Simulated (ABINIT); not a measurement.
Wanted: the native input for an ABINIT 10.8.3 (patched build) run.

```
Task                                            : single point
Functional                                      : PBEsol
Potentials or basis                             : JTH PAW PBE v2.0
Cutoff                                          : 408 eV
k mesh                                          : 12 × 12 × 5
Occupations                                     : fermi-dirac, width 0.05 eV
Spin                                            : no spin polarisation
Fine-grid cutoff                                : 816.342 eV
Exchange and correlation inside the PAW spheres : full angular mesh (pawxcdev 0, this build's default; the released program takes 1)
```

Crystal: TaSe2.

```
Ta Se
1.0
     3.50985    0.00000    0.00000
    -1.75492    3.03962    0.00000
     0.00000    0.00000    6.59960
Ta Se
1 2
Direct
  0.00000 0.00000 0.00000
  0.33333 0.66667 0.24661
  0.66667 0.33333 0.75339
```

The cell is a database's computed one.

One way to write it, as run:

run.abi

```
pp_dirpath "./"
pseudos "Ta.GGA_PBE-JTH.xml, Se.GGA_PBE-JTH.xml"

acell 3.5098476785 3.5098476785 6.59959885 Angstrom
rprim
     1.0000000000     0.0000000000     0.0000000000
    -0.5000000000     0.8660254038     0.0000000000
     0.0000000000     0.0000000000     1.0000000000
ntypat 2
znucl 73 34
natom 3
typat 1 2 2
xred
     0.0000000000     0.0000000000     0.0000000000
     0.3333333333     0.6666666667     0.2466072700
     0.6666666667     0.3333333333     0.7533927300

ecut 15.0
pawecutdg 30.0

kptopt 1
ngkpt 12 12 5
nshiftk 1
shiftk 0.0 0.0 0.0

ixc -116133

nband 17
occopt 3
tsmear 0.05 eV

nstep 100
tolvrs 1.0e-9

iomode 3
prtwf 0
prtden 0
prteig 0
prtebands 0
enunit 2
```

Potentials or basis: JTH PAW PBE v2.0.

Launch:

```bash
$ abinit run.abi > log 2>&1
```

Results of the run:

```yaml
Largest_force: 0.008 eV/Å
Band_gap_on_the_k_mesh: none (metal or under the smearing width)
Valence_electrons_inside_the_program's_atomic_spheres: Ta 10.48; Se 3.99
```

Caveat: the PAW data sets were made with another functional, which shifts forces and pressure a little.

Wall time 62 s on 1 thread of Arm Neoverse V2, with other jobs on the host, peak memory 0.15 GiB.
